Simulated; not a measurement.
## TiB under pressure: fit and missing row

TiB, F-43m, a = 4.960 Å. The structure is a COD entry; whether it is the stable form wasn't checked. The program: PBE, PAW, 420 eV, Γ-centred 14×14×14 mesh on 2 atoms, Gaussian smearing 0.10 eV; no spin polarisation. Cell and atoms are relaxed at each pressure, and no other structure is tried, so the rows at high pressure may lie past a change of phase.

```tsv
V (Å³/atom)	P (GPa)
?	40.01
13.113	20.07
14.005	10.04
14.566	5.02
14.954	2.02
15.250	-0.04
15.554	-1.97
```

Q: Take V0 = 15.250 Å³/atom, count pressures from its P0 = -0.04 GPa, fit the third-order Birch–Murnaghan form to the other rows, and predict the missing volume.

A: With the Eulerian strain f = ½[(V0/V)^(2/3) − 1] and y = (P − P0)/[3f(1 + 2f)^(5/2)], the form is the line y = B0 + 1.5 B0 (B0′ − 4) f. Rows (f, y): 0.05294, 98.5; 0.02921, 99.8; 0.01553, 100.6; 0.00658, 101.0; -0.00654, 101.7. Means f = 0.01954, y = 100.32; Σ(Δf)² = 0.002073, ΣΔfΔy = -0.1117; the slope is their ratio. y = 101.4 − 53.90 f GPa, so B0 = 101.4 GPa and B0′ = 4 + 2 × (-53.90)/(3 × 101.4) = 3.65. P = 40.01 GPa is met at f = 0.09106 (y = 96.49), so V = V0 (1 + 2f)^(−3/2) = 11.865 Å³/atom. The run gave 11.855 Å³/atom, so the fit is 0.010 Å³/atom too high, 0.27 % of the span of the series, against an rms of 0.0007 Å³/atom on the fitted rows. The row lies outside the fitted range. The points of y bend away from a line: a fourth-order term fitted to them gives P = 40.10 GPa at this row's volume (the line 40.21, the run 40.01).

The mesh isn't the same in all rows (14×14×14, 16×16×16).

Timing: 7 of the runs behind this (inputs of 2 atoms) took 4.3 to 17 s of wall time each (median 10 s), on 1 to 2 threads of Arm Neoverse V1 (where recorded). For example: PBE cell relaxation, 4.3 s on 2 threads. Some hosts were shared, and the program was a development build.
